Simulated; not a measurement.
TlCrS2 (R3m); collinear moments.

```yaml
crystal:
  lattice:
    - [1.76900, 1.02133, 7.30667]
    - [-1.76900, 1.02133, 7.30667]
    - [0.00000, -2.04267, 7.30667]
  atoms:
    - { symbol: Cr, position: [0.00000, 0.00000, 0.00000] }
    - { symbol: Tl, position: [0.16670, 0.16670, 0.16670] }
    - { symbol: S, position: [0.39000, 0.39000, 0.39000] }
    - { symbol: S, position: [0.61000, 0.61000, 0.61000] }
```

The geometry is a structure as deposited in COD, held fixed and not relaxed.

Settings: LDA, 10×10×10 k mesh, Fermi–Dirac smearing of 0.05 eV. PAW means the program on its default frozen-core files. Site moments are integrated in spheres about the atoms. Start moments (μB): Cr1 3.

The self-consistent cycle went as follows.

| iteration | Harris–Foulkes energy less the last (meV) | density residual (eV) | M (μB) | ∫|m| (μB) |
| --- | --- | --- | --- | --- |
| 1 | -1346.898 | 2.0e+01 | 1.9946 | 2.2218 |
| 2 | -242.189 | 1.8e+00 | 2.8690 | 3.0997 |
| 3 | -21.570 | 5.0e-01 | 2.8034 | 3.0370 |
| 4 | -1.384 | 1.1e-01 | 2.8651 | 3.0961 |
| 5 | -4.865 | 2.8e-02 | 2.9149 | 3.1548 |
| 6 | -0.599 | 2.6e-03 | 2.9218 | 3.1619 |
| 7 | -0.130 | 1.3e-03 | 2.9219 | 3.1592 |
| 8 | 0.000 | 5.2e-05 | 2.9238 | 3.1606 |
| 9 | 0.000 | 2.5e-06 | 2.9241 | 3.1606 |
| 10 | 0.000 | 2.4e-07 | 2.9242 | 3.1607 |
| 11 | 0.000 | 1.6e-07 | 2.9242 | 3.1607 |
| 12 | 0.000 | 3.2e-09 | 2.9242 | 3.1607 |

Site moments (μB): Cr1 2.58, Tl2 0.02, S3 -0.04, S4 -0.03. Cell moment 2.92 μB.

The PAW files were made with PBE; the program remakes their cores once for the run's functional and then keeps them frozen. The runs typed with the search for lower states off end where their start leads. Spin–orbit coupling is left out although heavy atoms are present. These are results for the start and cell typed. The real compound can order otherwise, in a larger cell, or not at all, since semilocal functionals without spin fluctuations often overstate magnetism; near a collapse of the moment, mesh and smearing move it by tens of per cent.

Timing: the run behind this (4 atoms in its input) took 30 s of wall time on 2 threads of Arm Neoverse V2, with a peak memory of 0.59 GiB. Launch command: `dft run input.yaml --threads 2 --pin off --max-ram 4096MiB --backend cpu --events-out ev --progress --plain --runs-dir out`. The host was shared with other jobs. The program was a development build.
